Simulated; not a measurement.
**InGaP2: the effect of functional**

Crystal: InGaP2.

```
In Ga P
1.0
     2.02737    1.17050    6.63434
    -2.02737    1.17050    6.63434
     0.00000   -2.34101    6.63434
In Ga P
1 1 2
Direct
  0.49975 0.49975 0.49975
  0.99978 0.99978 0.99978
  0.37004 0.37004 0.37004
  0.88043 0.88043 0.88043
```

The cell comes from a database or a generator and needn't be the stable form of this composition.

Alike in all runs:

| Item | Value |
| --- | --- |
| Program | unnamed code |
| Task | band structure |
| Potentials or basis | built-in PAW |
| k mesh | 8 × 8 × 8 |
| Occupations | fermi-dirac, width 0.05 eV |
| Spin | no spin polarisation |

```csv
functional,cutoff,gap on the mesh (eV),pressure (GPa),largest force (eV/Å)
LDA,420 eV (not typed: the program's choice for these potentials),0.36,-4.4,0.07
PBEsol,420 eV (not typed: the program's choice for these potentials),0.48,-2.6,0.06
r2SCAN,500 eV (not typed: the program's choice for these potentials),?,?,?
```

Problem. What does the run with functional r2SCAN give?

Solution. gap on the mesh 0.95 eV; pressure -1.9 GPa; largest force 0.05 eV/Å.

Caveats: spin-orbit coupling is left out, which moves the levels of the heavy elements; the PAW data sets come from PBE, with cores solved anew for the run's functional, which leaves a small shift of forces and pressure.

Wall time of the runs with 4 atoms in the input: PBEsol band structure, 20 s; LDA band structure, 26 s; r2SCAN band structure, 37 s. They ran on one thread of Intel Xeon at 2.3 GHz. The times give a sense of scale, and aren't a controlled comparison. The hosts were shared, so the times are rough. The program was a development build.
